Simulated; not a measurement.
WS2: the effect of functional

The system is WS2, a slab with vacuum.

```
W S
1.0
     3.18312    0.00000    0.00000
    -1.59156    2.75666    0.00000
     0.00000    0.00000   35.18056
W S
4 8
Direct
  0.33333 0.66667 0.59232
  0.33333 0.66667 0.22340
  0.66667 0.33333 0.77660
  0.66667 0.33333 0.40768
  0.33333 0.66667 0.82115
  0.33333 0.66667 0.45202
  0.66667 0.33333 0.63662
  0.66667 0.33333 0.26774
  0.33333 0.66667 0.73226
  0.33333 0.66667 0.36338
  0.66667 0.33333 0.54798
  0.66667 0.33333 0.17885
```

Alike in all runs:

| Property | Result |
| --- | --- |
| Program | unnamed code |
| Task | band structure |
| Potentials or basis | all-electron LAPW, scalar-relativistic |
| Basis error allowed | 0.002 eV/atom |
| k mesh | 10 × 10 × 1 |
| Occupations | fermi-dirac, width 0.05 eV |
| Spin | no spin polarisation |

| functional | cutoff | gap on the mesh (eV) | largest force (eV/Å) |
| --- | --- | --- | --- |
| LDA | 260 eV (chosen from the basis error) | 1.35 | 0.54 |
| PBEsol | 259 eV (chosen from the basis error) | ? | ? |
| r2SCAN | 259 eV (chosen from the basis error) | 1.55 | 0.16 |

Question: What does the run with functional PBEsol give?

Answer: gap on the mesh 1.39 eV; largest force 0.26 eV/Å.

Caveats: spin-orbit coupling is left out, which moves the levels of the heavy elements.

A k mesh can miss the band edges.

Wall time of the runs with 12 atoms in the input: LDA band structure, 48 s; r2SCAN band structure, 49 s; PBEsol band structure, 51 s. They ran on 8 threads of Intel Xeon 6975P-C (Granite Rapids). The times give a sense of scale, and aren't a controlled comparison. The hosts were shared, and the program was a development build.
